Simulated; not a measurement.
# H4NCl: short molecular dynamics

This session takes H4NCl and sets out to run short molecular dynamics at set temperatures.

Program: an electronic-structure code. Level of theory: DFT PBE+D3(BJ), scalar-relativistic, plane waves, PAW. These are calculated values, not measurements.

**1. The starting structure**

It takes space group P-43m (No. 215, cubic). The conventional cell has a = 3.809 Å, b = 3.809 Å, c = 3.809 Å, α = 90.00°, β = 90.00°, γ = 90.00°. H (site symmetry 3m) has 1 N at 1.03 Å as nearest neighbours. N (site symmetry -43m) has 4 H at 1.03 Å as nearest neighbours. Around Cl (site symmetry -43m) lie 4 H at 2.26 Å.

As a file:

```
H N Cl
1.0
     3.80860    0.00000    0.00000
     0.00000    3.80860    0.00000
     0.00000    0.00000    3.80860
H N Cl
4 1 1
Direct
  0.15673 0.15673 0.84327
  0.15673 0.84327 0.15673
  0.84327 0.15673 0.15673
  0.84327 0.84327 0.84327
  0.00000 0.00000 0.00000
  0.50000 0.50000 0.50000
```

Source of the structure: the Materials Project (structure only).

**2. Quick check of gap, pressure and forces**

Contents of input.yaml:

```yaml
crystal:
  lattice:
    - [3.80859593, 0.0, 0.0]
    - [0.0, 3.80859593, 0.0]
    - [0.0, 0.0, 3.80859593]
  atoms:
    - { symbol: H, position: [0.15673091, 0.15673091, 0.84326909] }
    - { symbol: H, position: [0.15673091, 0.84326909, 0.15673091] }
    - { symbol: H, position: [0.84326909, 0.15673091, 0.15673091] }
    - { symbol: H, position: [0.84326909, 0.84326909, 0.84326909] }
    - { symbol: "N", position: [0.0, 0.0, 0.0] }
    - { symbol: Cl, position: [0.5, 0.5, 0.5] }
basis:
  ecutwfc: 420
kpoints:
  mp_grid: { grid: [6, 6, 6] }
hamiltonian:
  xc: pbe
  dispersion: d3bj
scf:
  occupations: { method: gaussian, width: 0.1 }
output:
  forces: true
  stress: true
  eigenvalues: true
```

Command:

```sh
$ dft run input.yaml --threads 4 --pin off --max-ram 5120MiB --backend cpu --events-out ev --progress --plain --runs-dir out
```

The program printed (excerpt; [...] marks lines left out):

```text
Warning: RAYON_NUM_THREADS=4 ignored (pool sized by the plan → 4); use --threads N
[...]
Pseudopotentials: kind: paw
Pseudopotential: H, paw, valence charge 1, recommended cutoff 420 eV (normal), H.paw
Pseudopotential: N, paw, valence charge 5, recommended cutoff 420 eV (normal), N.paw
Pseudopotential: Cl, paw, valence charge 7, recommended cutoff 420 eV (normal), Cl.paw
Functional definition: PBE
[...]
Crystal: 6 atoms, lattice volume = 55.245 Å³
Basis set: ecut = 420 eV, 1045 PW (Γ), exchange–correlation on 54×54×54 points (8 copies of the dense FFT grid, shifted against one another)
Bands: 14, of which v1, the nominal top of the filled ones, is band 8 counted from 1 (7 counted from 0)
Symmetry: 24 space group operations
Space group: P-43m (ITA 215), of the structure as read, at distance tolerance 3.8e-5 Å
k-points: 20 of 216 (time reversal used)
[...]
SCF iter   1: F=—  HF=-1531.048356 eV  |F-HF|=—  |Δ(HF+E_count)|=         —  Δρ=1.52e-3  dr2=1.59e-3  ethr=1.77e-3  ⟨swp⟩=6.1  Hψ=1666  notcnv=0
[...]
SCF iter   6: F=-1531.045790 eV  HF=-1531.045790 eV  |F-HF|=7.05e-12  |Δ(HF+E_count)|=  9.18e-10  Δρ=6.44e-7  dr2=8.75e-11  ethr=5.52e-11  ⟨swp⟩=3.4  Hψ=995  notcnv=0
[...]
SCF converged after 6 iterations
Free energy (F): -1531.045790 eV
[...]
E sigma→0 (E₀):  -1531.045790 eV
Fermi energy:    3.306816 eV
[...]
--- Forces (eV/Å), atoms counted from 1 ---
  atom   1  H      0.15891850     0.15891850    -0.15891850
  atom   2  H      0.15891850    -0.15891850     0.15891850
  atom   3  H     -0.15891850     0.15891850     0.15891850
  atom   4  H     -0.15891850    -0.15891850    -0.15891850
  atom   5  N      0.00000000    -0.00000000    -0.00000000
  atom   6  Cl    -0.00000000     0.00000000    -0.00000000
[...]
--- Stress (GPa, compression-positive) ---
        1.105362       0.000000      -0.000000
       -0.000000       1.105362      -0.000000
        0.000000      -0.000000       1.105362
  P = ⅓ Tr σ = 1.1054 GPa (11.054 kbar)
--- Band table (eV; the first three rows and the last of 20) ---
  k-point 0: bands = ["-17.0322", "-11.7053", "-6.1505", "-6.1505", "-6.1505", "0.7063", "0.7063", "0.7063", "5.9053", "8.6451", "8.6451", "11.4676", "11.4676"]
[...]
```

Wall time 0.82 s (4 threads of an x86-64 CPU, shared host); peak memory 0.36 GiB.

No relaxation comes first: the listed cell is the starting point.

**3. The perfect supercell on the trajectory's mesh**

Contents of input.yaml:

```yaml
crystal:
  lattice:
    - [0.0, -3.80859593, 3.80859593]
    - [-3.80859593, 3.80859593, 0.0]
    - [-3.80859593, -3.80859593, -3.80859593]
  atoms:
    - { symbol: H, position: [0.1243587867, 0.5621793933, 0.2810896967] }
    - { symbol: H, position: [0.7910254533, 0.8955127267, 0.9477563633] }
    - { symbol: H, position: [0.45769212, 0.22884606, 0.61442303] }
    - { symbol: H, position: [0.4378206067, 0.5621793933, 0.2810896967] }
    - { symbol: H, position: [0.1044872733, 0.8955127267, 0.9477563633] }
    - { symbol: H, position: [0.77115394, 0.22884606, 0.61442303] }
    - { symbol: H, position: [0.4378206067, 0.8756412133, 0.2810896967] }
    - { symbol: H, position: [0.1044872733, 0.2089745467, 0.9477563633] }
    - { symbol: H, position: [0.77115394, 0.54230788, 0.61442303] }
    - { symbol: H, position: [0.6666666667, 0.3333333333, 0.8233975767] }
    - { symbol: H, position: [0.3333333333, 0.6666666667, 0.4900642433] }
    - { symbol: H, position: [0.0, 0.0, 0.15673091] }
    - { symbol: "N", position: [0.6666666667, 0.3333333333, 0.6666666667] }
    - { symbol: "N", position: [0.3333333333, 0.6666666667, 0.3333333333] }
    - { symbol: "N", position: [0.0, 0.0, 0.0] }
    - { symbol: Cl, position: [0.6666666667, 0.3333333333, 0.1666666667] }
    - { symbol: Cl, position: [0.3333333333, 0.6666666667, 0.8333333333] }
    - { symbol: Cl, position: [0.0, 0.0, 0.5] }
  symmetry: { detect: false }
basis:
  ecutwfc: 420
kpoints:
  mp_grid: { grid: [3, 3, 2], shift: [0.0, 0.0, 0.5] }
hamiltonian:
  xc: pbe
  dispersion: d3bj
scf:
  occupations: { method: gaussian, width: 0.1 }
output:
  forces: true
  stress: true
  eigenvalues: true
```

Command:

```sh
$ dft run input.yaml --threads 4 --pin off --max-ram 5120MiB --backend cpu --events-out ev --progress --plain --runs-dir out
```

The program printed (excerpt; [...] marks lines left out):

```text
Warning: RAYON_NUM_THREADS=4 ignored (pool sized by the plan → 4); use --threads N
[...]
Pseudopotentials: kind: paw
Pseudopotential: H, paw, valence charge 1, recommended cutoff 420 eV (normal), H.paw
Pseudopotential: N, paw, valence charge 5, recommended cutoff 420 eV (normal), N.paw
Pseudopotential: Cl, paw, valence charge 7, recommended cutoff 420 eV (normal), Cl.paw
Functional definition: PBE
[...]
Crystal: 18 atoms, lattice volume = 165.736 Å³
Basis set: ecut = 420 eV, 3185 PW (Γ), exchange–correlation on 80×80×90 points (8 copies of the dense FFT grid, shifted against one another)
Bands: 42, of which v1, the nominal top of the filled ones, is band 24 counted from 1 (23 counted from 0)
Symmetry: 1 space group operations
k-points: 9 of 18 (time reversal used)
[...]
SCF iter   6: F=-4593.146159 eV  HF=-4593.146159 eV  |F-HF|=1.30e-8  |Δ(HF+E_count)|=   2.98e-7  Δρ=5.00e-6  dr2=3.41e-8  ethr=2.08e-10  ⟨swp⟩=9.8  Hψ=1354  notcnv=0
[...]
SCF converged after 6 iterations
Free energy (F): -4593.146159 eV
[...]
E sigma→0 (E₀):  -4593.146159 eV
Fermi energy:    3.511577 eV
[...]
--- Forces (eV/Å), atoms counted from 1 ---
  atom   1  H      0.15882809     0.15882820    -0.15874432
  atom   2  H      0.15892680     0.15892659    -0.15884142
  atom   3  H      0.15883226     0.15883226    -0.15874717
  atom   4  H      0.15882816    -0.15874436     0.15882819
  atom   5  H      0.15892668    -0.15884143     0.15892655
  atom   6  H      0.15883204    -0.15874723     0.15883226
  atom   7  H     -0.15874407     0.15882779     0.15882782
  atom   8  H     -0.15884134     0.15892660     0.15892672
[...]
--- Stress (GPa, compression-positive) ---
        1.086529      -0.031715      -0.031715
       -0.031715       1.086529      -0.031715
       -0.031715      -0.031715       1.086529
  P = ⅓ Tr σ = 1.0865 GPa (10.865 kbar)
--- Band table (eV; the first three rows and the last of 9) ---
[...]
```

Run time: 1.8 s. Hardware: 4 threads of an x86-64 CPU, shared host; peak memory 0.48 GiB.

**4. A trajectory at 1800 K**

61 steps of 0.5 fs with a Langevin thermostat and barostat, velocities drawn for 1800 K, at 1.06 times the reference volume, target pressure 2 GPa.

input.yaml, as its differences from that of step 3:

```diff
@@ -2,5 +2,5 @@
   lattice:
-    - [0.0, -3.80859593, 3.80859593]
-    - [-3.80859593, 3.80859593, 0.0]
-    - [-3.80859593, -3.80859593, -3.80859593]
+    - [0.0, -3.8832932457, 3.8832932457]
+    - [-3.8832932457, 3.8832932457, 0.0]
+    - [-3.8832932457, -3.8832932457, -3.8832932457]
   atoms:
@@ -24,3 +24,2 @@
     - { symbol: Cl, position: [0.0, 0.0, 0.5] }
-  symmetry: { detect: false }
 basis:
@@ -33,3 +32,5 @@
 scf:
-  occupations: { method: gaussian, width: 0.1 }
+  occupations: { method: fermi_dirac, width: 0.1551 }
+  lower_state_search: "off"
+  convergence: { dr2_threshold: 1.0e-07 }
 output:
@@ -37,2 +38,10 @@
   stress: true
-  eigenvalues: true
+md:
+  timestep: 0.5
+  n_steps: 61
+  ensemble: npt_langevin
+  temperature: 1800.0
+  initial_velocities: maxwell_boltzmann
+  seed: 59824
+  friction: 0.02
+  pressure: 2.0
```

Command:

```sh
$ dft run input.yaml --threads 4 --pin off --max-ram 5120MiB --backend cpu --events-out ev --progress --plain --runs-dir out
```

The program printed (excerpt; [...] marks lines left out):

```text
Warning: md: disabling space-group detection — thermal motion breaks the input geometry's symmetry, so no spatial operation reduces the k-mesh or symmetrises the density; time reversal is kept, so that k and −k are solved as one point where they differ and the mesh holds both, and exact [...]
Warning: md.ensemble: scf.convergence.dr2_threshold = 1e-7 eV (the SCF's general default) is looser than the 9e-8 eV advised for a trajectory that moves its cell on the stress, at its friction, temperature and timestep (5e-9 eV for each atom of the cell: 18). What an SCF threshold leaves [...]
Warning: RAYON_NUM_THREADS=4 ignored (pool sized by the plan → 4); use --threads N
band count auto-derived: 43, from the close of a first SCF at 42 (N_el = 48.0; filled up to band 24; 42 by the electrons, moments and atoms)
[...]
Pseudopotentials: kind: paw
Pseudopotential: H, paw, valence charge 1, recommended cutoff 420 eV (normal), H.paw
Pseudopotential: N, paw, valence charge 5, recommended cutoff 420 eV (normal), N.paw
Pseudopotential: Cl, paw, valence charge 7, recommended cutoff 420 eV (normal), Cl.paw
Functional definition: PBE
[...]
Crystal: 18 atoms, lattice volume = 175.680 Å³
[...]
md step     0: t =     0.00 fs  T =  1700.0 K  F+E_penalty+E_count = -4593.07972818 eV  E_kin = 3.955356 eV  conserved = -4587.73307979 eV  P_inst = -0.6480 GPa  V = 175.6798 Å³  selection 1  (8 SCF iters)
[...]
md step     5: t =     2.50 fs  T =  1153.7 K  F+E_penalty+E_count = -4591.82646300 eV  E_kin = 2.684257 eV  conserved = -4587.71224570 eV  P_inst = 1.3999 GPa  V = 175.6681 Å³  selection 1  (5 SCF iters, 3 dispersion substeps)
[...]
md step    10: t =     5.00 fs  T =  1507.3 K  F+E_penalty+E_count = -4591.84268024 eV  E_kin = 3.506897 eV  conserved = -4587.72385536 eV  P_inst = -0.5596 GPa  V = 175.6455 Å³  selection 1  (7 SCF iters, 3 dispersion substeps)
[...]
md step    15: t =     7.50 fs  T =  1235.0 K  F+E_penalty+E_count = -4590.95968641 eV  E_kin = 2.873394 eV  conserved = -4587.72269065 eV  P_inst = 1.5318 GPa  V = 175.6488 Å³  selection 1  (5 SCF iters, 3 dispersion substeps)
[...]
md step    19: t =     9.50 fs  T =  1495.1 K  F+E_penalty+E_count = -4590.95617421 eV  E_kin = 3.478675 eV  conserved = -4587.72064889 eV  P_inst = 2.1355 GPa  V = 175.7792 Å³  selection 1  (5 SCF iters, 3 dispersion substeps)
md step    20: t =    10.00 fs  T =  1605.7 K  F+E_penalty+E_count = -4591.22728986 eV  E_kin = 3.735857 eV  conserved = -4587.72759326 eV  P_inst = 1.2689 GPa  V = 175.8272 Å³  selection 1  (7 SCF iters, 3 dispersion substeps)
```

[end of part 1 of 2]
